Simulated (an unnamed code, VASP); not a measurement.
# SnS2 (Berndtite-2T) in VASP and in the unnamed code

```
Sn S
1.0
     3.63900    0.00000    0.00000
    -1.81950    3.15147    0.00000
     0.00000    0.00000    5.86800
Sn S
1 2
Cartesian
  0.0000 0.0000 0.0000
  1.8195 1.0505 4.4010
  0.0000 2.1010 1.4670
```

Alike in both runs: task single point; functional PBE; k mesh 8 × 8 × 5; occupations gaussian, width 0.029 eV; no spin polarisation.

```csv
,VASP,unnamed code
version,VASP 6.6.1,unnamed code
potentials or method,"VASP PAW PBE potentials, release 64 (Sn_d, S)",unnamed-code PAW
plane-wave cutoff (eV),520,420
valence electrons in the cell,26,26
```

|  | VASP | unnamed code | unnamed code less VASP |
| --- | --- | --- | --- |
| gap on the k mesh at the Fermi level (eV) | 1.48 | 1.46 | -0.014 |
| least direct gap on the mesh (eV) | 1.95 | 1.95 | 0.000 |
| pressure (GPa) | 4.2 | 4.3 | +0.14 |
| largest component of the traceless stress (GPa) | 0.23 | 0.26 | +0.026 |
| rms of the force components (eV/Å) | 0.114 | 0.117 | +0.0035 |

Atom by atom the forces differ by 0.004 eV/Å (rms over components).

Caveats: spin-orbit coupling is left out, which moves the levels of the heavy elements; this functional lacks dispersion, which binds the layers, so the pressure and a relaxed spacing across them are unreliable; an odd mesh through Γ misses points on the zone boundary, where band edges often lie (VASP); odd divisions of the mesh miss points on the zone boundary, where band edges often lie, so the gap on the mesh can be too wide (unnamed code).

Run times:

- unnamed code: 3.9 s of wall time on 2 threads of an Intel Xeon at 2.5 GHz (Skylake/Cascade Lake), started by `dft run input.yaml --threads 2 --pin off --max-ram 5632MiB --backend cpu --events-out ev --progress --plain --runs-dir out`.

Each time is that of a single run on a host shared with other jobs, which can slow it. A run may also have computed things that aren't shown. The unnamed code was a development build. These times show the scale of the cost.
